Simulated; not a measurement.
AlBiO3: reading a single point

```
CELL_PARAMETERS angstrom
2.69733 4.67192 0.00000
-2.69733 4.67192 0.00000
0.00000 -3.11461 4.48041
ATOMIC_POSITIONS crystal
Bi 0.00000 0.00000 0.00000
Bi 0.50000 0.50000 0.50000
O 0.49070 0.43540 0.87430
O 0.94820 0.49070 0.87430
O 0.43540 0.94820 0.87430
O 0.44820 0.93540 0.37430
O 0.93540 0.99070 0.37430
O 0.99070 0.44820 0.37430
Al 0.22220 0.22220 0.66660
Al 0.72220 0.72220 0.16660
```

Single point with r2SCAN, spin-orbit coupling. Cutoff 500 eV, PAW datasets, 5×5×5 Γ-centred k mesh, fermi-dirac filling (width 0.1 eV).

The state carries no moments; the state need not be the lowest.

**Stress.** The pressure is -1.0 GPa (compression positive), so with the atoms held at these fractions the cell would first shrink.
**Band edges.** Within 0.7 eV of the edges, the states project mainly on O p (87 %) below the gap and on Bi p (67 %) and O p (21 %) above it.
**Electronic structure.** The gap is 3.28 eV, indirect (the least direct gap found is 3.36 eV). A semilocal functional usually gives too small a gap.
**Charges.** Bader charges in e: Al +2.59, Bi +1.89, O -1.50. In the mean Al gives up most and O takes most.

Origin: a database entry at a rescaled volume.

Run time: the run behind this (10 atoms in its input) took 77 s on 4 threads (processor not recorded). The program was a development build.
